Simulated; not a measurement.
# MgCl2 (P-4m2), stationary points along a deformation path

Method: DFT r2SCAN, scalar-relativistic, plane waves, PAW. Cutoff 500 eV, Γ-centred 6×6×6 k-points, Gaussian smearing of 0.05 eV. No spin polarisation. Energies are free energies at this smearing, counted from the undisturbed cell; pressure is positive in compression.

The undisturbed cell (as given, not relaxed at this level; it stands at -1.0 GPa; this form isn't the usual structure):

```xyz
3
Lattice="3.9335 0.0000 0.0000 0.0000 3.9335 0.0000 0.0000 0.0000 5.6643" Properties=species:S:1:pos:R:3 pbc="T T T"
Mg    1.9667    1.9667    0.0000
Cl    0.0000    1.9667    1.3310
Cl    1.9667    0.0000    4.3334
```

The cell holds layers and no dispersion correction was added, so their binding is poorly described.

At fixed volume and fractional coordinates, lengths along (0.000, 0.000, 1.000) are scaled against those across it; ρ is that ratio over its starting value. V = 29.213 Å³/atom. Δσ is the stress along the axis less the mean stress across it (compression positive).

| ρ | ΔE (meV/atom) | Δσ (GPa) | space group |
| --- | --- | --- | --- |
| 0.850 | 21.9 | 1.88 | P-4m2 |
| 0.920 | 7.2 | 1.15 | P-4m2 |
| 0.960 | 2.4 | 0.71 | P-4m2 |
| 1.000 | 0.0 | 0.24 | P-4m2 |
| 1.100 | 5.0 | -1.20 | P-4m2 |
| 1.200 | 27.2 | -3.11 | P-4m2 |

**Question.** How does the stress give the slope of the energy, and where is the energy stationary?

**Answer.** Along the path d ln(length) is 2/3 d ln ρ on the axis and −1/3 d ln ρ across it, so dE/d ln ρ = −(2/3) V Δσ: the energy falls with ρ where Δσ is positive. Δσ vanishes or changes sign between ρ = 1.000 and 1.100, a minimum (near 1.02 by linear interpolation). Pairs of stationary points between two samples would go unseen, and could change a minimum read from distant neighbours into a maximum.

**Question.** Integrate that slope from ρ = 1 to 0.850 by the trapezoid rule.

**Answer.** With V/N in Å³ and 1 eV/Å³ = 160.2 GPa the slopes at ρ = 1.000, 0.960, 0.920, 0.850 are -29, -87, -140, -229 meV/atom per unit of ln ρ. The steps add 2.4 + 4.8 + 14.6 = 21.8 meV/atom, against 21.9 from the energies; the trapezoid rule misses the curvature of the slope within each step.

Forces appear on the atoms along this scan, and letting them relax would lower the energy and soften the response.

Run times: 6 of the runs behind this (r2SCAN single point; inputs of 3 atoms) took 6.5 to 7 s of wall time each (median 6.7 s), on one thread (processor not recorded). The program was a development build.
